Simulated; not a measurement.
TaSeS:

```
Ta Se S
1.0
     3.43333    0.00000    0.00000
    -1.71666    2.97335    0.00000
     0.00000    0.00000    6.39995
Ta Se S
1 1 1
Direct
  0.00000 0.00000 0.01060
  0.66667 0.33333 0.74391
  0.33333 0.66667 0.24549
```

The cell comes from a database or a generator and needn't be the stable form of this composition.

```yaml
Program: an electronic-structure code
Task: relaxation of cell and atoms
Functional: LDA
Potentials_or_basis: built-in PAW
Cutoff: "420 eV (not typed: the program's choice for these potentials)"
k_mesh: 9 × 9 × 4
Occupations: fermi-dirac, width 0.05 eV
Spin: no spin polarisation
Hubbard_terms: Ta d U = 3 eV
```

At the start: volume 21.78 Å³/atom.

Task: Where does the relaxation end?

Result: It ends after 7 steps and the volume is 19.46 Å³/atom (-10.6 %); space group P3m1 (No. 156, to 0.05 Å).

Step by step:
```csv
step,energy change (eV),largest force (eV/Å),volume (Å³)
1,0.0000,0.5793,65.33
2,-0.0286,0.9431,57.66
3,-0.0860,0.0146,59.17
4,-0.0885,0.0064,58.03
5,-0.0887,0.0167,58.49
6,-0.0887,0.0024,58.39
7,-0.0877,0.0022,58.39
```

Final structure:
```cif
data_structure
_symmetry_space_group_name_H-M 'P 1'
_symmetry_Int_Tables_number 1
_cell_length_a 3.3694
_cell_length_b 3.3694
_cell_length_c 5.9386
_cell_angle_alpha 90.000
_cell_angle_beta 90.000
_cell_angle_gamma 120.000
_cell_volume 58.39
loop_
_atom_site_label
_atom_site_type_symbol
_atom_site_fract_x
_atom_site_fract_y
_atom_site_fract_z
_atom_site_occupancy
Ta1 Ta 0.00000 0.00000 0.01061 1
Se1 Se 0.66667 0.33333 0.72700 1
S1 S 0.33333 0.66667 0.26239 1
```

Caveat: the plane-wave basis is chosen anew once the cell has moved, so the energies of steps on either side of that aren't comparable; U without spin polarisation on a metal has little footing; the PAW data sets come from PBE, with cores solved anew for the run's functional, which leaves a small shift of forces and pressure.

Timing: the LDA+U cell relaxation behind this (3 atoms in its input) needed 30 s (wall time) on 2 threads of Arm Neoverse V2, with a peak memory of 0.44 GiB. The command was `dft run input.yaml --threads 2 --pin off --max-ram 5632MiB --backend cpu --events-out ev --progress --plain --runs-dir out`. The host was shared, and the program was a development build.
